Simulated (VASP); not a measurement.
Wanted: the native input for a VASP 6.6.1 run.

| Property | Result |
| --- | --- |
| Task | single point |
| Functional | PBEsol |
| Potentials or basis | VASP PAW PBE potentials, release 64 (Zr_sv, S) |
| Cutoff | 520 eV |
| k mesh | 9 × 9 × 9 |
| Occupations | fermi-dirac, width 0.05 eV |
| Spin | no spin polarisation |
| Ladder | free |
| Further INCAR settings | ALGO = Normal; EDIFF = 1e-07; NBANDS = 16 |

The structure of ZrS lies in POSCAR:

```
ZrS
1.0
    0.0000000000      2.6250000000      2.6250000000
    2.6250000000      0.0000000000      2.6250000000
    2.6250000000      2.6250000000      0.0000000000
Zr S
1 1
Direct
    0.0058330000      0.0148380000     -0.0148130000
    0.5021990000      0.4925950000      0.4942900000
```

The cell isn't the ideal one: atoms moved at random, drawn with an rms of 0.05 Å.

These files were run (other wordings do the same):

INCAR

```
PREC     = Accurate       # precision mode
ENCUT    = 520            # plane-wave cutoff, eV
EDIFF    = 1E-7           # SCF threshold, eV
ISMEAR   = -1             # smearing method
SIGMA    = 0.05           # smearing width, eV
LREAL    = False          # projectors in reciprocal space
LASPH    = True           # aspherical terms in the spheres
NELM     = 80             # most SCF steps
ALGO     = Normal         # electronic algorithm
ISIF     = 2              # what is computed and relaxed
LWAVE    = False          # write WAVECAR
LCHARG   = False          # write CHGCAR
GGA      = PS             # functional
NBANDS   = 16             # bands
```

KPOINTS

```
Automatic mesh
0
Gamma
  9 9 9
```

Potentials or basis: VASP PAW PBE potentials, release 64 (Zr_sv, S).

Command:

```console
$ cat potpaw_PBE.64/Zr_sv/POTCAR potpaw_PBE.64/S/POTCAR > POTCAR
$ mpirun -np 1 vasp_std > vasp.out
```

Results of the run:

```yaml
Pressure: -5.9 GPa
Largest_force: 0.355 eV/Å
Band_gap_on_the_k_mesh: none (metal or under the smearing width)
```

Caveat: the PAW data sets were made with another functional, which shifts forces and pressure a little.

Run time: 120 s on 1 thread of Intel(R) Xeon(R) Platinum 8488C (Sapphire Rapids), with other jobs on the host, peak memory 0.32 GiB.
